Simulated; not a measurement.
## GdMg: one input, then a changed one

The geometry is COD entry 1522527, unchecked; take it as a test cell.

First run: DFT, PBEsol, PAW with the program's default frozen-core files, scalar-relativistic.

Command: `dft run input.yaml --threads 1 --pin off --max-ram 3072MiB --backend cpu --events-out ev --progress --plain --runs-dir out` The run took about 23 s on 1 thread of a shared machine.

```yaml
crystal:
  lattice:
    - [3.824, 0.0, 0.0]
    - [0.0, 3.824, 0.0]
    - [0.0, 0.0, 3.824]
  atoms:
    - { symbol: Gd, position: [0.0, 0.0, 0.0], spin: 7.0 }
    - { symbol: Mg, position: [0.5, 0.5, 0.5] }
magnetization:
  spin_polarized: true
kpoints:
  mp_grid: { grid: [9, 9, 9] }
scf:
  occupations: { method: fermi_dirac, width: 0.05 }
hamiltonian:
  xc: pbesol
  pseudopotentials: { kind: paw }
output:
  forces: true
  stress: true
  efg: { contact_densities: true }
relax:
  f_tol: 0.005
  max_steps: 80
  cell: {}
```

Result: converged; relaxed volume 27.022 Å³/atom; moment 7.58 μB; 30 SCF iterations in all.

Semilocal functionals without a Hubbard term describe localised f shells poorly; where the shell is localised, the real material differs.

Spin–orbit coupling is left out, though it moves levels of the heavy atoms by tenths of an eV or more.

The input is then changed:

```diff
@@ -13,7 +13,9 @@
 scf:
   occupations: { method: fermi_dirac, width: 0.05 }
+  eigensolver: { kind: davidson }
 hamiltonian:
-  xc: pbesol
+  xc: rpbe
   pseudopotentials: { kind: paw }
+  dispersion: d3bjatm
 output:
   forces: true
@@ -24,3 +26,5 @@
   max_steps: 80
   cell: {}
+basis:
+  precision: f64
```

(1) What does the second run give?

Answers

(1) It converged; relaxed volume 18.414 Å³/atom; moment 7.22 μB; 60 SCF iterations in all.
